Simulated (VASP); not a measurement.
# N (P4_2/mnm) in VASP: further runs

The runs below take N through single point, with PBEsol.

Program: VASP 6.6.1. These are calculated values, not measurements. Logs are shortened: lines on timing, memory, paths and dates and some standing lists are left out, and cuts for length are marked.

### 1 The structure

Symmetry: P4_2/mnm, No. 136, tetragonal system. The conventional cell has a = 4.084 Å, b = 4.084 Å, c = 5.346 Å, α = 90.00°, β = 90.00°, γ = 90.00°. N (site symmetry m2m) is surrounded by 1 N at 1.11 Å.

### 2 Single point, PBEsol

File INCAR:

```
PREC = Accurate
ENCUT = 460
EDIFF = 1E-6
ISMEAR = 0
SIGMA = 0.05
LREAL = F
LASPH = T
NELM = 100
ALGO = Normal
ISIF = 2
LWAVE = F
LCHARG = F
GGA = PS
ADDGRID = F
```

File KPOINTS:

```
regular mesh
0
Gamma
  2 2 1
```

File POSCAR:

```
N
1.0
    4.0840619700      0.0000000000      0.0000000000
    0.0000000000      4.0840619700      0.0000000000
    0.0000000000      0.0000000000      5.3459132500
N
4
Direct
    0.4042752000      0.5957248000      0.5000000000
    0.0957248000      0.0957248000      0.0000000000
    0.5957248000      0.4042752000      0.5000000000
    0.9042752000      0.9042752000      0.0000000000
```

Potentials or basis: VASP PAW PBE potentials, release 64 (N).

Command:

```bash
> cat potpaw_PBE.64/N/POTCAR > POTCAR
> mpirun -np 1 vasp_std > vasp.out
```

OUTCAR:

```text
PREC = Accurate
   ENCUT = 460
   EDIFF = 1E-6
   ISMEAR = 0
   LREAL = F
   LASPH = T
   NELM = 100
   ISIF = 2
   GGA = PS

 Found      3 irreducible k-points:

 Following reciprocal coordinates:
            Coordinates               Weight
  0.000000  0.000000  0.000000      1.000000
  0.500000  0.000000  0.000000      2.000000
  0.500000  0.500000  0.000000      1.000000
   k-points           NKPTS =      3   k-points in BZ     NKDIM =      3   number of bands    NBANDS=     14
   number of dos      NEDOS =    301   number of ions     NIONS =      4
   total plane-waves  NPLWV =  36000
   dimension x,y,z NGX =    30 NGY =   30 NGZ =   40
   dimension x,y,z NGXF=    60 NGYF=   60 NGZF=   80
   ions per type =               4
   NGX,Y,Z   is equivalent  to a cutoff of  12.21, 12.21, 12.44 a.u.
   NGXF,Y,Z  is equivalent  to a cutoff of  24.42, 24.42, 24.88 a.u.
 SYSTEM =  unknown system
   PREC   = accura    normal or accurate (medium, high low for compatibility)
   ISTART =      0    job   : 0-new  1-cont  2-samecut
   ICHARG =      2    charge: 1-file 2-atom 10-const
   ISPIN  =      1    spin polarized calculation?
   LNONCOLLINEAR =      F non collinear calculations
   LSORBIT =      F    spin-orbit coupling
   LASPH  =      T    aspherical Exc in radial PAW
   ENCUT  =  460.0 eV  33.81 Ry    5.81 a.u.   7.14  7.14  9.35*2*pi/ulx,y,z
   NELM   =    100;   NELMIN=  2; NELMDL= -5     # of ELM steps
   EDIFF  = 0.1E-05   stopping-criterion for ELM
   LREAL  =      F    real-space projection
   EDIFFG = 0.1E-04   stopping-criterion for IOM
   NSW    =      0    number of steps for IOM
   IBRION =     -1    ionic relax: 0-MD 1-quasi-New 2-CG
   NFREE  =      0    steps in history (QN), initial steepest desc. (CG)
   ISIF   =      2    stress and relaxation
   ISYM   =      2    0-nonsym 1-usesym 2-fastsym
   POTIM  = 0.5000    time-step for ionic-motion
   TEBEG  =    0.0;   TEEND  =   0.0 temperature during run
   PSTRESS=    0.0 pullay stress
   NELECT =      20.0000    total number of electrons
   NUPDOWN=      -1.0000    fix difference up-down
   EMIN   =  10.00;   EMAX   =-10.00  energy-range for DOS
   EFERMI =   0.00;   METHOD = LEGACY
   ISMEAR =     0;   SIGMA  =   0.05  broadening in eV -4-tet -1-fermi 0-gaus
   EFERMI_NEDOS =   21; number of points for ismear=-14 and -15
   IALGO  =     38    algorithm
   IMIX   =      4    mixing-type and parameters
     AMIX     =   0.40;   BMIX     =  1.00
     AMIX_MAG =   1.60;   BMIX_MAG =  1.00
  volume/ion in A,a.u.               =      22.29       150.43
  Fermi-wavevector in a.u.,A,eV,Ry     =   0.994678  1.879669 13.461399  0.989385
  Thomas-Fermi vector in A             =   2.126646
   LORBIT       =      0    0 simple, 1 ext, 2 COOP (PROOUT), +10 PAW based schemes
   GGA     = PS    functional components
   LHFCALC =     F    Hartree Fock is set to
   AEXX    =    0.0000 exact exchange contribution
   IVDW    =     0    specifies the selected vdW correction
   LEPSILON=     F    determine dielectric tensor
   LRPA    =     F    only Hartree local field effects (RPA)
 non-spin polarized calculation
 Gauss-broadening in eV      SIGMA  =   0.05
  energy-cutoff  :      460.00
  volume of cell :       89.17
 maximum number of plane-waves:      2003
 NGX is ok and might be reduce to    30
   NGX = 15   NGY = 15   NGZ = 19

 number of electron      20.0000000 magnetization

 Free energy of the ion-electron system (eV)
  ---------------------------------------------------
  ext. energy  EPLUGINS =         0.00000000
  ---------------------------------------------------
  free energy    TOTEN  =       -34.10889669 eV

  energy without entropy =      -34.10889669  energy(sigma->0) =      -34.10889669

 E-fermi :  -6.0917     XC(G=0):  -6.4862

 val. band max:       -6.4005670738   @ k =   0.5000   0.5000   0.0000
 cond. band min:       0.4646309312   @ k =   0.0000   0.0000   0.0000
 fundamental gap:      6.8651980050
 Fermi energy:        -6.0917055194

 k-point     1 :       0.0000    0.0000    0.0000
  band No.  band energies     occupation
      1     -24.7617      2.00000
      2     -24.6978      2.00000
      3      -9.7112      2.00000
      4      -9.7112      2.00000
      5      -8.4537      2.00000
      6      -7.8810      2.00000
      7      -7.8810      2.00000
      8      -7.7890      2.00000
      9      -7.3789      2.00000
     10      -6.5671      2.00000
     11       0.4646      0.00000
     12       1.3422      0.00000
     13       1.7108      0.00000
     14       1.7108      0.00000

 k-point     2 :       0.5000    0.0000    0.0000
  band No.  band energies     occupation
      1     -24.7177      2.00000
      2     -24.7177      2.00000
      3      -9.9585      2.00000
      4      -9.9585      2.00000
      5      -8.0882      2.00000
      6      -8.0882      2.00000
      7      -8.0861      2.00000
      8      -8.0861      2.00000
      9      -6.6018      2.00000
     10      -6.6018      2.00000
     11       1.5016      0.00000
     12       1.5016      0.00000
     13       1.5077      0.00000
     14       1.5077      0.00000

 k-point     3 :       0.5000    0.5000    0.0000
  band No.  band energies     occupation
      1     -24.7054      2.00000
      2     -24.7054      2.00000
      3     -10.1211      2.00000
      4     -10.1211      2.00000
      5      -8.2338      2.00000
      6      -8.2338      2.00000
      7      -8.0372      2.00000
      8      -8.0372      2.00000
      9      -6.4006      2.00000
     10      -6.4006      2.00000
     11       1.2714      0.00000
     12       1.2714      0.00000
     13       2.2612      0.00000
     14       2.2612      0.00000

------------------------ aborting loop because EDIFF is reached ----------------------------------------

  FORCE on cell =-STRESS in cart. coord.  units (eV):
  Direction    XX          YY          ZZ          XY          YZ          ZX
  --------------------------------------------------------------------------------------
  -------------------------------------------------------------------------------------
  Total        0.7225823      0.7225823     -0.0627558     -0.0000000      0.0000000      0.0000000
  in kB       12.9834874     12.9834874     -1.1276069     -0.0000000      0.0000000      0.0000000
  external PRESSURE =       8.2797893 kB  Pullay stress =       0.0000000 kB

 VOLUME and BASIS-vectors are now :
 -----------------------------------------------------------------------------
  energy-cutoff  :      460.00
  volume of cell :       89.17
      direct lattice vectors                 reciprocal lattice vectors
     4.084061970  0.000000000  0.000000000     0.244854267  0.000000000  0.000000000
     0.000000000  4.084061970  0.000000000     0.000000000  0.244854267  0.000000000
     0.000000000  0.000000000  5.345913250     0.000000000  0.000000000  0.187058778

 POSITION                                       TOTAL-FORCE (eV/Angst)
 -----------------------------------------------------------------------------------
      1.65108      2.43298      2.67296        -0.732812      0.732812     -0.000000
      0.39095      0.39095      0.00000         0.732812      0.732812     -0.000000
      2.43298      1.65108      2.67296         0.732812     -0.732812      0.000000
      3.69312      3.69312      0.00000        -0.732812     -0.732812      0.000000
 -----------------------------------------------------------------------------------
    total drift:                                0.000000     -0.000000      0.000000

  FREE ENERGIE OF THE ION-ELECTRON SYSTEM (eV)
  ---------------------------------------------------
  free  energy   TOTEN  =       -34.1088966858 eV

  energy  without entropy=      -34.1088966858  energy(sigma->0) =      -34.10889669
```

Run time: 5.1 s. Hardware: 1 thread of Intel Xeon Platinum 8259CL at 2.50GHz (Skylake/Cascade Lake), shared host; peak memory 0.16 GiB.

These settings aren't checked as converged: the numbers below hold their error.

What came out:

```yaml
Free_energy: -34.1089 eV
Pressure: 0.8 GPa
Largest_force: 1.036 eV/Å
Band_gap_on_the_k_mesh: 6.87 eV, indirect (least direct gap 7.03 eV)
```

Caveat: the k mesh is coarse (spacing up to 1.18 Å⁻¹), so the values aren't converged; the cutoff is under 1.25 times the usual one of these potentials, so pressure, stress and relaxed cells hold a basis-set (Pulay) error; the standard files for N, O and F lose accuracy on very short bonds; the PAW data sets were made with another functional, which shifts forces and pressure a little; an odd mesh through Γ misses points on the zone boundary, where band edges often lie.

### 3 Single point, PBEsol

INCAR, as its differences from that of step 2:

```diff
@@ -1,3 +1,3 @@
 PREC = Accurate
-ENCUT = 460
+ENCUT = 520
 EDIFF = 1E-6
```

KPOINTS is that of step 2.

POSCAR is that of step 2.

Potentials or basis: VASP PAW PBE potentials, release 64 (N).

Command:

```bash
> cat potpaw_PBE.64/N/POTCAR > POTCAR
> mpirun -np 1 vasp_std > vasp.out
```

It took 5 s on 1 thread of Intel Xeon Platinum 8259CL at 2.50GHz (Skylake/Cascade Lake), shared host; peak memory 0.16 GiB.

The run converged, but some of its settings lie outside the range that counts as converged, so its numbers aren't taken as properties of the crystal.

What came out:

- Free energy: -34.1228 eV
- Pressure: 1.3 GPa
- Largest force: 0.851 eV/Å
- Band gap on the k mesh: 6.87 eV, indirect (least direct gap 7.03 eV)

Caveat: the k mesh is coarse (spacing up to 1.18 Å⁻¹), so the values aren't converged; the standard files for N, O and F lose accuracy on very short bonds; the PAW data sets were made with another functional, which shifts forces and pressure a little; an odd mesh through Γ misses points on the zone boundary, where band edges often lie.

### 4 Single point, PBEsol

INCAR, as its differences from that of step 3:

```diff
@@ -1,3 +1,3 @@
 PREC = Accurate
-ENCUT = 520
+ENCUT = 220
 EDIFF = 1E-6
```

File KPOINTS:

```
regular mesh
0
Gamma
  3 3 2
```

POSCAR is that of step 3.

Command:

```bash
> cat potpaw_PBE.64/N/POTCAR > POTCAR
> mpirun -np 1 vasp_std > vasp.out
```

Run time: 3 s. Hardware: 1 thread of Intel Xeon Platinum 8259CL at 2.50GHz (Skylake/Cascade Lake), shared host; peak memory 0.12 GiB.

The run converged, but a check on its numbers failed (symmetry, net force, bounds or a known fault of this set-up), so they aren't taken as properties of the crystal.

Caveat: the k mesh is coarse (spacing up to 0.59 Å⁻¹), so the values aren't converged; the cutoff lies under the usual one of these potentials, so the numbers hold a large basis-set error; the pressure on the cell as given is tens of GPa; the standard files for N, O and F lose accuracy on very short bonds; the PAW data sets were made with another functional, which shifts forces and pressure a little; an odd mesh through Γ misses points on the zone boundary, where band edges often lie.

### 5 Single point, PBEsol

INCAR, as its differences from that of step 4:

```diff
@@ -1,3 +1,3 @@
 PREC = Accurate
-ENCUT = 220
+ENCUT = 400
 EDIFF = 1E-6
```

File KPOINTS:

```
regular mesh
0
Gamma
  2 2 2
```

POSCAR is that of step 4.

Potentials or basis: VASP PAW PBE potentials, release 64 (N).

Command:

```bash
> cat potpaw_PBE.64/N/POTCAR > POTCAR
> mpirun -np 1 vasp_std > vasp.out
```

OUTCAR:

```text
PREC = Accurate
   ENCUT = 400
   EDIFF = 1E-6
   ISMEAR = 0
   LREAL = F
   LASPH = T
   NELM = 100
   ISIF = 2
   GGA = PS

 Found      6 irreducible k-points:

 Following reciprocal coordinates:
            Coordinates               Weight
  0.000000  0.000000  0.000000      1.000000
  0.500000  0.000000  0.000000      2.000000
  0.500000  0.500000  0.000000      1.000000
  0.000000  0.000000  0.500000      1.000000
  0.500000  0.000000  0.500000      2.000000
  0.500000  0.500000  0.500000      1.000000
   k-points           NKPTS =      6   k-points in BZ     NKDIM =      6   number of bands    NBANDS=     14
   number of dos      NEDOS =    301   number of ions     NIONS =      4
   total plane-waves  NPLWV =  28224
   dimension x,y,z NGX =    28 NGY =   28 NGZ =   36
   dimension x,y,z NGXF=    56 NGYF=   56 NGZF=   72
   ions per type =               4
   NGX,Y,Z   is equivalent  to a cutoff of  11.40, 11.40, 11.20 a.u.
   NGXF,Y,Z  is equivalent  to a cutoff of  22.80, 22.80, 22.39 a.u.
 SYSTEM =  unknown system
   PREC   = accura    normal or accurate (medium, high low for compatibility)
   ISTART =      0    job   : 0-new  1-cont  2-samecut
   ICHARG =      2    charge: 1-file 2-atom 10-const
   ISPIN  =      1    spin polarized calculation?
   LNONCOLLINEAR =      F non collinear calculations
   LSORBIT =      F    spin-orbit coupling
   LASPH  =      T    aspherical Exc in radial PAW
   ENCUT  =  400.0 eV  29.40 Ry    5.42 a.u.   6.66  6.66  8.72*2*pi/ulx,y,z
   NELM   =    100;   NELMIN=  2; NELMDL= -5     # of ELM steps
   EDIFF  = 0.1E-05   stopping-criterion for ELM
   LREAL  =      F    real-space projection
   EDIFFG = 0.1E-04   stopping-criterion for IOM
   NSW    =      0    number of steps for IOM
   IBRION =     -1    ionic relax: 0-MD 1-quasi-New 2-CG
   NFREE  =      0    steps in history (QN), initial steepest desc. (CG)
   ISIF   =      2    stress and relaxation
   ISYM   =      2    0-nonsym 1-usesym 2-fastsym
   POTIM  = 0.5000    time-step for ionic-motion
   TEBEG  =    0.0;   TEEND  =   0.0 temperature during run
   PSTRESS=    0.0 pullay stress
   NELECT =      20.0000    total number of electrons
   NUPDOWN=      -1.0000    fix difference up-down
   EMIN   =  10.00;   EMAX   =-10.00  energy-range for DOS
   EFERMI =   0.00;   METHOD = LEGACY
   ISMEAR =     0;   SIGMA  =   0.05  broadening in eV -4-tet -1-fermi 0-gaus
[... 23 lines left out ...]
 number of electron      20.0000011 magnetization

 Free energy of the ion-electron system (eV)
  ---------------------------------------------------
  ext. energy  EPLUGINS =         0.00000000
  ---------------------------------------------------
  free energy    TOTEN  =       -34.06864577 eV

  energy without entropy =      -34.06864577  energy(sigma->0) =      -34.06864577

 E-fermi :  -6.0863     XC(G=0):  -6.4944

 val. band max:       -6.3619794066   @ k =   0.5000   0.5000   0.5000
 cond. band min:       0.4666388206   @ k =   0.0000   0.0000   0.0000
 fundamental gap:      6.8286182272
 Fermi energy:        -6.0862765305

 k-point     1 :       0.0000    0.0000    0.0000
  band No.  band energies     occupation
      1     -24.7877      2.00000
      2     -24.7276      2.00000
      3      -9.7253      2.00000
      4      -9.7253      2.00000
      5      -8.4613      2.00000
      6      -7.8912      2.00000
      7      -7.8912      2.00000
      8      -7.7933      2.00000
      9      -7.3692      2.00000
     10      -6.5626      2.00000
     11       0.4666      0.00000
     12       1.3517      0.00000
     13       1.7188      0.00000
     14       1.7188      0.00000
[... 71 lines left out ...]
      1     -24.7345      2.00000
      2     -24.7345      2.00000
      3     -10.1051      2.00000
      4     -10.1051      2.00000
      5      -8.2930      2.00000
      6      -8.2930      2.00000
      7      -8.0809      2.00000
      8      -8.0809      2.00000
      9      -6.3620      2.00000
     10      -6.3620      2.00000
     11       1.3104      0.00000
     12       1.3104      0.00000
     13       2.2646      0.00000
     14       2.2646      0.00000

------------------------ aborting loop because EDIFF is reached ----------------------------------------

  FORCE on cell =-STRESS in cart. coord.  units (eV):
  Direction    XX          YY          ZZ          XY          YZ          ZX
  --------------------------------------------------------------------------------------
  -------------------------------------------------------------------------------------
  Total       -0.5398987     -0.5398987     -1.8945342      0.0000000      0.0000000      0.0000000
  in kB       -9.7009951     -9.7009951    -34.0413266      0.0000000      0.0000000      0.0000000
  external PRESSURE =     -17.8144389 kB  Pullay stress =       0.0000000 kB

 VOLUME and BASIS-vectors are now :
 -----------------------------------------------------------------------------
  energy-cutoff  :      400.00
  volume of cell :       89.17
      direct lattice vectors                 reciprocal lattice vectors
     4.084061970  0.000000000  0.000000000     0.244854267  0.000000000  0.000000000
     0.000000000  4.084061970  0.000000000     0.000000000  0.244854267  0.000000000
     0.000000000  0.000000000  5.345913250     0.000000000  0.000000000  0.187058778

 POSITION                                       TOTAL-FORCE (eV/Angst)
 -----------------------------------------------------------------------------------
      1.65108      2.43298      2.67296        -1.064526      1.064526      0.000000
      0.39095      0.39095      0.00000         1.064526      1.064526      0.000000
      2.43298      1.65108      2.67296         1.064526     -1.064526     -0.000000
      3.69312      3.69312      0.00000        -1.064526     -1.064526     -0.000000
 -----------------------------------------------------------------------------------
    total drift:                                0.000000      0.000000      0.000000

  FREE ENERGIE OF THE ION-ELECTRON SYSTEM (eV)
  ---------------------------------------------------
  free  energy   TOTEN  =       -34.0686457701 eV

  energy  without entropy=      -34.0686457701  energy(sigma->0) =      -34.06864577
```

It took 5.4 s on 1 thread of Intel Xeon Platinum 8259CL at 2.50GHz (Skylake/Cascade Lake), shared host; peak memory 0.15 GiB.

These settings aren't checked as converged: the numbers below hold their error.

Results:

```
Free energy            : -34.0686 eV
Largest force          : 1.505 eV/Å
Band gap on the k mesh : 6.83 eV, indirect (least direct gap 7.03 eV)
```

Caveat: the k mesh is coarse (spacing up to 0.77 Å⁻¹), so the values aren't converged; the cutoff is under 1.25 times the usual one of these potentials, so pressure, stress and relaxed cells hold a basis-set (Pulay) error; the standard files for N, O and F lose accuracy on very short bonds; the PAW data sets were made with another functional, which shifts forces and pressure a little.
